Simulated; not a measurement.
Wanted: the native input for a run.

```
Task                  : relaxation of cell and atoms
Functional            : r2SCAN
Potentials or basis   : built-in PAW
Cutoff                : 500 eV (not typed: the program's choice for these potentials)
k mesh                : 11 × 11 × 3
Occupations           : fermi-dirac, width 0.05 eV
Spin                  : no spin polarisation
Target pressure       : 5 GPa
Target pressure (GPa) : 5
```

Crystal: Al2O3.

```xyz
5
Lattice="2.8843 0.0000 0.0000 -1.4422 2.4979 0.0000 0.0000 0.0000 9.3368" Properties=species:S:1:pos:R:3 pbc="T T T"
Al    0.0000    0.0000    7.9363
Al    0.0000    0.0000    1.4004
O     0.0000    1.6653    7.2610
O     1.4422    0.8326    0.0000
O     0.0000    1.6653    2.0757
```

Measurements of this composition are mostly on another form, of space group No. 167.

The input as run:

input.yaml

```yaml
crystal:
  lattice:
    - [2.8843249483, 0.0, 0.0]
    - [-1.4421624742, 2.497898678, 0.0]
    - [0.0, 0.0, 9.33675446]
  atoms:
    - { symbol: Al, position: [0.0, 0.0, 0.85000767] }
    - { symbol: Al, position: [0.0, 0.0, 0.14999233] }
    - { symbol: O, position: [0.3333333333, 0.6666666667, 0.77768308] }
    - { symbol: O, position: [0.6666666667, 0.3333333333, 0.0] }
    - { symbol: O, position: [0.3333333333, 0.6666666667, 0.22231692] }
hamiltonian:
  xc: r2scan
  pseudopotentials: { kind: paw }
kpoints:
  mp_grid: { grid: [11, 11, 3] }
scf:
  occupations: { method: fermi_dirac, width: 0.05 }
output:
  forces: true
  stress: true
  eigenvalues: true
relax:
  f_tol: 0.01
  max_steps: 40
  cell: { stress_tol: 0.05, p_target: 5.0 }
```

Potentials or basis: built-in PAW.

Launch:

```bash
$ dft run input.yaml --threads 2 --pin off --max-ram 5632MiB --backend cpu --events-out ev --progress --plain --runs-dir out
```

Results of the run:

* Relaxed volume: 9.71 Å³/atom
* Relaxed cell: a = 2.833 Å, b = 2.833 Å, c = 6.985 Å, α = 90.00°, β = 90.00°, γ = 120.00°
* Space group after relaxing (to 0.05 Å): P-6m2 (No. 187)
* Energy change on relaxing (the enthalpy is what falls): +3.9 meV/atom
* Ionic steps: 12
* Pressure after relaxing: 5.0 GPa
* Band gap on the k mesh: 5.59 eV, indirect (least direct gap 5.69 eV)

Caveat: the volume moved by over 15 %; odd divisions of the mesh miss points on the zone boundary, where band edges often lie, so the gap on the mesh can be too wide; the plane-wave basis is chosen anew once the cell has moved, so the energies of steps on either side of that aren't comparable; the PAW data sets come from PBE, with cores solved anew for the run's functional, which leaves a small shift of forces and pressure.

Wall time 56 s on 2 threads of Arm Neoverse V2, with other jobs on the host, peak memory 0.55 GiB.
